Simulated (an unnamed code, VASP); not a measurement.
## Two plane-wave programs on RbCl

INCAR

```
SYSTEM = RbCl
  PREC = Accurate
  ENCUT = 520
  EDIFF = 1E-7
  ISMEAR = 0
  SIGMA = 0.05
  LREAL = .FALSE.
  LASPH = .TRUE.
  NELM = 60
  ALGO = Normal
  ISIF = 2
  LWAVE = .FALSE.
  LCHARG = .TRUE.
  GGA = PS
  LELF = .TRUE.
  LVHAR = .TRUE.
  NBANDS = 15
```

The input KPOINTS:

```
Automatic mesh
0
G
  8 8 8
  0 0 0
```

POSCAR

```
RbCl
1.0
   -0.3909901800      3.1335607211      3.1335607211
    3.1335607211     -0.3909901800      3.1335607211
    3.1335607211      3.1335607211     -0.3909901800
Rb Cl
1 1
Direct
    0.0000000000      0.0000000000      0.0000000000
    0.5000000000      0.5000000000      0.5000000000
```

Input for the unnamed code:

```yaml
crystal:
  lattice:
    - [-0.39099018, 3.1335607211, 3.1335607211]
    - [3.1335607211, -0.39099018, 3.1335607211]
    - [3.1335607211, 3.1335607211, -0.39099018]
  atoms:
    - { symbol: Rb, position: [0.0, 0.0, 0.0] }
    - { symbol: Cl, position: [0.5, 0.5, 0.5] }
basis:
  ecutwfc: 420
kpoints:
  mp_grid: { grid: [8, 8, 8] }
hamiltonian:
  xc: pbesol
scf:
  occupations: { method: gaussian, width: 0.05 }
output:
  forces: true
  stress: true
  eigenvalues: true
```

Alike in both runs: task single point; functional PBEsol; k mesh 8 × 8 × 8; occupations gaussian, width 0.05 eV; no spin polarisation.

```csv
,VASP,unnamed code
version,VASP 6.6.1,unnamed code
potentials or method,"VASP PAW PBE potentials, release 64 (Rb_sv, Cl)","scalar-relativistic, plane waves, PAW"
plane-wave cutoff (eV),520,420
valence electrons in the cell,16,16
```

|  | VASP | unnamed code | unnamed code less VASP |
| --- | --- | --- | --- |
| gap on the k mesh at the Fermi level (eV) | 4.54 | 4.54 | +0.002 |
| least direct gap on the mesh (eV) | 4.54 | 4.54 | +0.002 |
| pressure (GPa) | -0.9 | -0.9 | -0.01 |
| largest component of the traceless stress (GPa) | 0.44 | 0.44 | +0.004 |

With one functional, cell and mesh, what is left measures potentials, basis and numerics.

Caveats: the PAW data sets were made with another functional, which shifts forces and pressure a little (VASP). A k mesh can miss the band edges.

Time and hardware:

|  | unnamed code | VASP |
| --- | --- | --- |
| wall time | 3.1 s | not given |
| run on | 1 thread | 1 core |
| processor | AMD EPYC 7R43 (Zen 3) | Intel Xeon 6975P-C (Granite Rapids) |
| launch command | `dft run input.yaml --threads 1 --pin off --max-ram 2048MiB --backend cpu --events-out ev --progress --plain --runs-dir out` | `mpirun -np 1 vasp_std > vasp.out` |

Each time is that of a single run on a shared host, so it is rough. A time includes anything else that the run computed. The unnamed code was a development build. These times show the scale of the cost.
